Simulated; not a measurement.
Crystal: LuBi.

```
Bi Lu
1.0
     0.00000    3.10197    3.10197
     3.10197    0.00000    3.10197
     3.10197    3.10197    0.00000
Bi Lu
1 1
Cartesian
  0.0000 0.0000 0.0000
  3.1020 3.1020 3.1020
```

The cell comes from a database or a generator and needn't be the stable form of this composition.

Base run:

| Quantity | Value |
| --- | --- |
| Program | unnamed code |
| Functional | LDA |
| Potentials or basis | all-electron LAPW, scalar-relativistic |
| Cutoff | 216 eV (chosen from the basis error) |
| Basis error allowed | 0.001 eV/atom |
| k mesh | 8 × 8 × 8 |
| Occupations | fermi-dirac, width 0.05 eV |
| Spin | no spin polarisation |

Its results: pressure -3.9 GPa.

**Question.** The run is repeated on the same cell with these changes: functional from LDA to r2SCAN. What comes out?

**Answer.** Pressure -0.1 GPa.

Timing: of two timed runs behind this (inputs of 2 atoms), the shorter needed 26 s of wall time and the longer 30 s, on one thread of Arm Neoverse V2. The hosts were shared with other jobs. The program was a development build.
